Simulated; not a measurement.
# Ta2O5 (P2/m): relaxation of cell and atoms with PBE

Aim: the relaxation of cell and atoms of Ta2O5 with PBE.

All numbers are computed with an electronic-structure code; they aren't measurements. Logs are shortened: lines on timing, memory, paths and dates and some standing lists are left out, and cuts for length are marked.

## (1) Starting point

Symmetry: P2/m, No. 10, monoclinic system. Conventional cell: a = 3.841 Å, b = 3.863 Å, c = 6.778 Å, α = 90.00°, β = 105.57°, γ = 90.00°. Ta (site symmetry m) is surrounded by 5 O at 1.90 to 2.00 Å. O (site symmetry 2/m) is surrounded by 2 Ta at 1.90 Å. O (site symmetry m) has 3 Ta at 1.98 to 2.21 Å as nearest neighbours. O (site symmetry m) is surrounded by 2 Ta at 1.93 Å.

The cell comes from a database or a generator and needn't be the stable form of this composition.

## (2) Relaxation of cell and atoms, PBE

input.yaml reads:

```yaml
crystal:
  lattice:
    - [3.8414080139, 0.0, 0.0]
    - [0.0, 3.86271575, 0.0]
    - [-1.8189421445, 0.0, 6.5289594201]
  atoms:
    - { symbol: Ta, position: [0.35046927, 0.0, 0.20868547] }
    - { symbol: Ta, position: [0.64953073, 0.0, 0.79131453] }
    - { symbol: O, position: [0.5, 0.0, 0.5] }
    - { symbol: O, position: [0.81023943, 0.0, 0.12937875] }
    - { symbol: O, position: [0.18976057, 0.0, 0.87062125] }
    - { symbol: O, position: [0.3378757, 0.5, 0.20167071] }
    - { symbol: O, position: [0.6621243, 0.5, 0.79832929] }
hamiltonian:
  xc: pbe
  pseudopotentials: { kind: paw }
kpoints:
  mp_grid: { grid: [5, 5, 3] }
scf:
  occupations: { method: fermi_dirac, width: 0.05 }
output:
  forces: true
  stress: true
  eigenvalues: true
relax:
  f_tol: 0.01
  max_steps: 40
  cell: { stress_tol: 0.05 }
```

Potentials or basis: built-in PAW.

The run is started by

```bash
$ dft run input.yaml --threads 4 --pin off --max-ram 11264MiB --backend cpu --events-out ev --progress --plain --runs-dir out
```

What it wrote:

```text
Warning: RAYON_NUM_THREADS=4 ignored (pool sized by the plan → 4); use --threads N
Engine: dft, aarch64-unknown-linux-gnu
Pseudopotentials: kind: paw
Pseudopotential: Ta, paw, valence charge 13, recommended cutoff 420 eV (normal), Ta.paw
Pseudopotential: O, paw, valence charge 6, recommended cutoff 420 eV (normal), O.paw
Functional definition: PBE
  parameter kappa = 0.804
  parameter beta = 0.06672455060314922
  exchange = pbe_x(kappa = kappa, mu = beta*pi^2/3)
  correlation = pbe_c(beta = beta)
Crystal: 7 atoms, lattice volume = 96.878 Å³
Basis set: ecut = 420 eV, 1913 PW (Γ), exchange–correlation on 54×54×96 points (8 copies of the dense FFT grid, shifted against one another)
Bands: 35, of which v1, the nominal top of the filled ones, is band 28 counted from 1 (27 counted from 0)
Symmetry: 4 space group operations
Space group: P2/m (ITA 10), of the structure as read, at distance tolerance 4.6e-5 Å
k-points: 24 of 75
Non-local potential: Ta, projectors of the file, l = 0: 3, l = 1: 2, l = 2: 2, l = 3: 1
Non-local potential: O, projectors of the file, l = 0: 2, l = 1: 2, l = 2: 1
PAW form: soft (Blöchl's): semilocal exchange-correlation on the pseudo side does not see the compensation charge
PAW one-centre angular grid: Ta, 590 points (default); XC on 64 Gauss nodes
PAW one-centre angular grid: O, 110 points (default); XC on 64 Gauss nodes
Initial density: superposition of atomic densities (neutral atoms: chi_scale 0, normalization atom), corrected by the library's trained network
Initial wavefunctions: pseudopotential atomic-orbital guess
Functional: x = pbe(κ = 0.804, μ = 0.2195149727645171), c = pbe(β = 0.06672455060314922)
SCF iter   1: F=—  HF=-22709.174532 eV  |F-HF|=—  |Δ(HF+E_count)|=         —  Δρ=3.55e-3  dr2=7.81e-3  ethr=1.77e-3  ⟨swp⟩=5.8  Hψ=3499  notcnv=0
preconditioner: auto → Resta (q_TF=auto, 2.490 Å⁻¹)  ε∞=5.3  [insulator: Δε(μ)=2.383 eV  Ē_g=11.440 eV  σ=0.050 eV  W_gap=1.00  n_scr=26 (ndim 8)  ℏωp=23.9 eV  f_vac=0.158  D(μ)=0.00/eV (n_scr^D=0)  ε∞_Penn≈5.3]
SCF iter   2: F=—  HF=-22709.174387 eV  |F-HF|=—  |Δ(HF+E_count)|=   1.45e-4  Δρ=1.51e-3  dr2=1.24e-3  ethr=1.40e-5  ⟨swp⟩=2.0  Hψ=1420  notcnv=0  defer=5
SCF iter   3: F=—  HF=-22709.174732 eV  |F-HF|=—  |Δ(HF+E_count)|=   3.45e-4  Δρ=7.83e-4  dr2=3.38e-4  ethr=2.21e-6  ⟨swp⟩=2.0  Hψ=1150  notcnv=0  defer=5
SCF iter   4: F=—  HF=-22709.174939 eV  |F-HF|=—  |Δ(HF+E_count)|=   2.08e-4  Δρ=1.15e-4  dr2=9.29e-6  ethr=6.04e-7  ⟨swp⟩=3.0  Hψ=1541  notcnv=0  defer=5
SCF iter   5: F=—  HF=-22709.174015 eV  |F-HF|=—  |Δ(HF+E_count)|=   9.25e-4  Δρ=8.51e-5  dr2=5.84e-6  ethr=1.66e-8  ⟨swp⟩=2.0  Hψ=1431  notcnv=0  defer=5
SCF iter   6: F=—  HF=-22709.174014 eV  |F-HF|=—  |Δ(HF+E_count)|=   6.06e-7  Δρ=2.02e-5  dr2=3.05e-7  ethr=1.04e-8  ⟨swp⟩=2.0  Hψ=1245  notcnv=0  defer=5
SCF iter   7: F=-22709.174015 eV  HF=-22709.174015 eV  |F-HF|=1.24e-8  |Δ(HF+E_count)|=   2.66e-7  Δρ=7.51e-6  dr2=4.95e-8  ethr=1.79e-10  ⟨swp⟩=9.4  Hψ=3388  notcnv=0
SCF 1 converged in 7 iterations: F = -22709.174015 eV  dr2 = 4.95e-8
relax step   1: F+E_penalty+E_count = -22709.17401457 eV  Δ(F+E_penalty+E_count) = +0.000e0 eV  max|allowed force component| = 6.136e-2 eV/Å  Δτ_max = 0.0000 Å  P = +4.168 GPa  Ω = 96.878 Å³  (7 SCF iters, dr2 threshold 1.00e-7 eV, accepted)
Crystal: 7 atoms, lattice volume = 98.883 Å³
Basis set: ecut = 420 eV, 1969 PW (Γ), exchange–correlation on 54×54×96 points (8 copies of the dense FFT grid, shifted against one another)
Initial density: handed on by an earlier stage of this run
Initial wavefunctions: those handed on with the density
iter 1 solved again at ethr=2.13e-5 eV; its pass at ethr=3.10e-3 eV (dr2=1.19e-2 eV) is discarded
SCF iter   1: F=—  HF=-22709.193639 eV  |F-HF|=—  |Δ(HF+E_count)|=         —  Δρ=3.75e-3  dr2=1.22e-2  ethr=2.13e-5  ⟨swp⟩=1.2  Hψ=4567  notcnv=0
preconditioner: auto → Resta (q_TF=auto, 2.482 Å⁻¹)  ε∞=5.4  [insulator: Δε(μ)=2.327 eV  Ē_g=11.264 eV  σ=0.050 eV  W_gap=1.00  n_scr=26 (ndim 8)  ℏωp=23.6 eV  f_vac=0.166  D(μ)=0.00/eV (n_scr^D=0)  ε∞_Penn≈5.4]
SCF iter   2: F=—  HF=-22709.190463 eV  |F-HF|=—  |Δ(HF+E_count)|=   3.18e-3  Δρ=1.36e-3  dr2=2.68e-3  ethr=2.13e-5  ⟨swp⟩=2.0  Hψ=1232  notcnv=0
SCF iter   3: F=—  HF=-22709.189882 eV  |F-HF|=—  |Δ(HF+E_count)|=   5.81e-4  Δρ=7.08e-4  dr2=7.95e-4  ethr=4.78e-6  ⟨swp⟩=2.5  Hψ=1094  notcnv=0
[... 51 lines left out ...]
SCF 6 converged in 6 iterations: F = -22709.198148 eV  dr2 = 8.01e-8
relax step   6: F+E_penalty+E_count = -22709.19814779 eV  Δ(F+E_penalty+E_count) = +1.368e-4 eV  max|allowed force component| = 1.192e-3 eV/Å  Δτ_max = 0.0092 Å  P = +0.006 GPa  Ω = 98.705 Å³  energy of the carried Pulay correction = -2.394e-4 eV  (6 SCF iters, dr2 threshold 9.50e-8 eV, accepted)
iter 1 solved again at ethr=2.61e-8 eV; its pass at ethr=3.10e-3 eV (dr2=1.46e-5 eV) is discarded
SCF iter   1: F=—  HF=-22709.199312 eV  |F-HF|=—  |Δ(HF+E_count)|=         —  Δρ=3.59e-5  dr2=2.48e-7  ethr=2.61e-8  ⟨swp⟩=4.1  Hψ=6217  notcnv=0
SCF iter   2: F=—  HF=-22709.198398 eV  |F-HF|=—  |Δ(HF+E_count)|=   9.15e-4  Δρ=1.88e-5  dr2=1.34e-7  ethr=4.43e-10  ⟨swp⟩=3.4  Hψ=2026  notcnv=0
SCF iter   3: F=—  HF=-22709.198400 eV  |F-HF|=—  |Δ(HF+E_count)|=   2.45e-6  Δρ=1.16e-5  dr2=1.90e-8  ethr=2.39e-10  ⟨swp⟩=2.2  Hψ=1101  notcnv=0
SCF iter   4: F=—  HF=-22709.198403 eV  |F-HF|=—  |Δ(HF+E_count)|=   2.77e-6  Δρ=2.80e-6  dr2=1.83e-9  ethr=3.38e-11  ⟨swp⟩=2.0  Hψ=1139  notcnv=0
SCF iter   5: F=—  HF=-22709.198403 eV  |F-HF|=—  |Δ(HF+E_count)|=   1.60e-7  Δρ=7.82e-7  dr2=5.76e-10  ethr=3.27e-12  ⟨swp⟩=2.0  Hψ=1296  notcnv=0
SCF iter   6: F=—  HF=-22709.198403 eV  |F-HF|=—  |Δ(HF+E_count)|=  6.80e-10  Δρ=5.60e-7  dr2=1.94e-10  ethr=1.03e-12  ⟨swp⟩=2.0  Hψ=1261  notcnv=0
SCF iter   7: F=-22709.198403 eV  HF=-22709.198403 eV  |F-HF|=1.09e-11  |Δ(HF+E_count)|=   1.77e-9  Δρ=8.55e-8  dr2=4.15e-12  ethr=1.00e-12  ⟨swp⟩=5.2  Hψ=3048  notcnv=0
SCF 7 converged in 7 iterations: F = -22709.198403 eV  dr2 = 4.15e-12
relax step   7: F+E_penalty+E_count = -22709.19840313 eV  Δ(F+E_penalty+E_count) = -2.553e-4 eV  max|allowed force component| = 1.369e-3 eV/Å  Δτ_max = 0.0000 Å  P = +0.008 GPa  Ω = 98.705 Å³  stress off target by 3.07e-2 GPa  SCF on the basis re-selected at this cell (its energy is not comparable with the rows above)  (7 SCF iters)
basis re-selected at this cell: Δ(F+E_penalty+E_count) = -2.553e-4 eV, ΔP = +0.003 GPa vs the last step (what re-selecting the basis moved, of the pressure what is left beyond the Pulay correction that the steps carried, after the strain that the cell walked since its last selection, with what the two solves' SCF thresholds leave and, on support functions, any second-order correction that the steps lacked; it is no measure of the basis error at this ecutwfc). This SCF's stress stands 3.07e-2 GPa from its target on what of the cell is left free (relax.cell.stress_tol is 5.00e-2 GPa) and its largest allowed force component is 1.37e-3 eV/Å (relax.f_tol is 1.00e-2 eV/Å): within both
SCF converged after 7 iterations
Free energy (F): -22709.198403 eV
Harris-Foulkes:  -22709.198403 eV  (|F-HF|=1.09e-11)
Internal energy: -22709.198403 eV  (E = F + TS)
E sigma→0 (E₀):  -22709.198403 eV
Fermi energy:    7.941659 eV
--- Per-component energies (eV) ---
  E_band       = -559.837810
  E_kinetic    = 1598.344341
  E_local      = -4442.158960  (includes V_loc(G=0)·N_el)
  E_nonlocal   = 268.062200
  E_hartree    = 1647.321495
  E_xc         = -802.094181
  E_vxc        = -873.591236  (∫ρ·V_xc dr)
  E_paw        = -17584.251668  (= ΣΔE_a)
  E_vpaw       = -405.149596  (= ΣTr[D̂ρ^β])
  E_aug_tail   = 0.012378  (compensation charges beyond the density's cutoff)
  E_ewald      = -3394.434009
  E_smearing   = -0.000000  (= −TS)
  E_closure    = 0.000000  (closes the sum)
  Σ components = -22709.198403   (vs F -22709.198403, Δ=0.00e0)
--- Forces (eV/Å), atoms counted from 1 ---
  atom   1  Ta     0.00003689    -0.00000000    -0.00136916
  atom   2  Ta    -0.00003689     0.00000000     0.00136916
  atom   3  O      0.00000000     0.00000000     0.00000000
  atom   4  O     -0.00011253    -0.00000000     0.00026031
  atom   5  O      0.00011253     0.00000000    -0.00026031
  atom   6  O      0.00095252    -0.00000000    -0.00085357
  atom   7  O     -0.00095252     0.00000000     0.00085357
  max |Σ_I F_I| component: 2.17e-19 eV/Å
--- Stress (GPa, compression-positive) ---
       -0.005908       0.000000      -0.022423
        0.000000       0.030667      -0.000000
       -0.022423      -0.000000       0.000048
  P = ⅓ Tr σ = 0.0083 GPa (0.083 kbar)
--- Band table (eV; the first three rows and the last of 24) ---
  k-point 0: bands = ["-61.0136", "-61.0064", "-27.7640", "-27.5912", "-27.5405", "-27.5381", "-27.4089", "-27.3905", "-11.5170", "-10.7440", "-10.1458", "-10.0809", "-10.0550", "1.8474", "1.9302", "1.9955", "3.6934", "3.7178", "4.3062", "4.4600", "4.7425", "5.1142", "5.4177", "5.8376", "5.9297", "6.0642", "6.2304", "6.2645", "9.1011", "9.4762", "9.6291", "11.1043", "11.1659", "12.1372", "12.6024"]
  k-point 1: bands = ["-61.0134", "-61.0067", "-27.7177", "-27.5936", "-27.5886", "-27.5359", "-27.4067", "-27.3927", "-11.3956", "-10.7502", "-10.3320", "-10.1022", "-9.9696", "1.0790", "1.8599", "3.0301", "3.7845", "4.0826", "4.1696", "4.2154", "4.5738", "5.1809", "5.5908", "5.9006", "5.9341", "5.9410", "6.0960", "6.1683", "9.0734", "9.5077", "9.6097", "10.9993", "11.3132", "12.5225", "12.7127"]
  k-point 2: bands = ["-61.0134", "-61.0062", "-27.7621", "-27.5896", "-27.5390", "-27.5365", "-27.4483", "-27.4291", "-11.4633", "-10.7197", "-10.1156", "-9.7127", "-9.6310", "1.8565", "1.9511", "2.0265", "2.9334", "3.5573", "3.7290", "3.8841", "4.4700", "4.7161", "5.0496", "5.1128", "5.1914", "5.5964", "5.6215", "6.0671", "10.2509", "10.6048", "10.6864", "11.1573", "11.6930", "12.5508", "12.6146"]
  k-point 23: bands = ["-61.0099", "-61.0076", "-27.7497", "-27.7034", "-27.5983", "-27.5489", "-27.5006", "-27.4926", "-10.6177", "-10.1258", "-9.9209", "-8.8649", "-8.8193", "0.7961", "1.5937", "1.6498", "1.8551", "1.9239", "2.1007", "2.3915", "2.7518", "3.2051", "4.0163", "4.5623", "4.8486", "6.1174", "6.6371", "6.7474", "10.0030", "11.6601", "12.0912", "12.5547", "12.8897", "13.1897", "13.9551"]
--- Relaxed structure (5 steps of the walk, 5 accepted, 2 SCFs on fresh bases) ---
  F+E_penalty+E_count = -22709.19840313 eV   max|allowed force component| = 1.369e-3 eV/Å   (the final SCF, on the basis selected at the relaxed cell)
  cell:  # Å, volume = 98.7047 Å³
    - [3.865677200076016, -4.885245993058532e-18, -0.022001192033951594]
    - [-4.912343747847144e-18, 3.8856161405535437, 5.591822506997921e-18]
    - [-1.8678276403526304, 1.1764793022583017e-17, 6.581943337572596]
  atoms:
    - { symbol: Ta, position: [0.35394591167471473, 1.178173978475015e-19, 0.20899938927461473] }
    - { symbol: Ta, position: [0.6460540883252852, -1.1781739784750073e-19, 0.791000610725385] }
    - { symbol: O, position: [0.5, 1.925929944387236e-34, 0.49999999999999994] }
    - { symbol: O, position: [0.8138304429992236, 2.2091914721319456e-19, 0.1299673793510865] }
    - { symbol: O, position: [0.1861695570007763, -2.209191472131943e-19, 0.8700326206489134] }
    - { symbol: O, position: [0.34778616215718355, 0.5, 0.20290261586186853] }
    - { symbol: O, position: [0.6522138378428164, 0.5, 0.7970973841381311] }
```

It took 10 s on 4 threads of Arm Neoverse V1, shared host; peak memory 0.44 GiB.

Results:

* Free energy: -22709.1984 eV
* Relaxed volume: 14.10 Å³/atom
* Relaxed cell: a = 3.866 Å, b = 3.886 Å, c = 6.842 Å, α = 90.00°, β = 106.17°, γ = 90.00°
* Space group after relaxing (to 0.05 Å): Cmmm (No. 65)
* Energy gained by relaxing: 3.5 meV/atom
* Ionic steps: 7
* Pressure after relaxing: 0.0 GPa
* Band gap on the k mesh: 2.33 eV, indirect (least direct gap 2.84 eV)

Step by step:
| step | energy change (eV) | largest force (eV/Å) | volume (Å³) |
| --- | --- | --- | --- |
| 1 | 0.0000 | 0.0614 | 96.88 |
| 2 | -0.0147 | 0.0335 | 98.88 |
| 3 | -0.0163 | 0.0141 | 98.65 |
| 4 | -0.0165 | 0.0055 | 98.64 |
| 5 | -0.0243 | 0.0057 | 98.64 |
| 6 | -0.0241 | 0.0013 | 98.70 |
| 7 | -0.0244 | 0.0014 | 98.70 |

Final structure:
```yaml
crystal:
  lattice:
    - [3.86568, 0.00000, -0.02200]
    - [0.00000, 3.88562, 0.00000]
    - [-1.86783, 0.00000, 6.58194]
  atoms:
    - { symbol: Ta, position: [0.35395, 0.00000, 0.20900] }
    - { symbol: Ta, position: [0.64605, 0.00000, 0.79100] }
    - { symbol: O, position: [0.50000, 0.00000, 0.50000] }
    - { symbol: O, position: [0.81383, 0.00000, 0.12997] }
    - { symbol: O, position: [0.18617, 0.00000, 0.87003] }
    - { symbol: O, position: [0.34779, 0.50000, 0.20290] }
    - { symbol: O, position: [0.65221, 0.50000, 0.79710] }
```

Caveat: odd divisions of the mesh miss points on the zone boundary, where band edges often lie, so the gap on the mesh can be too wide; the plane-wave basis is chosen anew once the cell has moved, so the energies of steps on either side of that aren't comparable; the pressure holds a Pulay correction of +0.6 GPa for the finite cutoff; spin-orbit coupling is left out, which moves the levels of the heavy elements. A k mesh can miss the band edges.
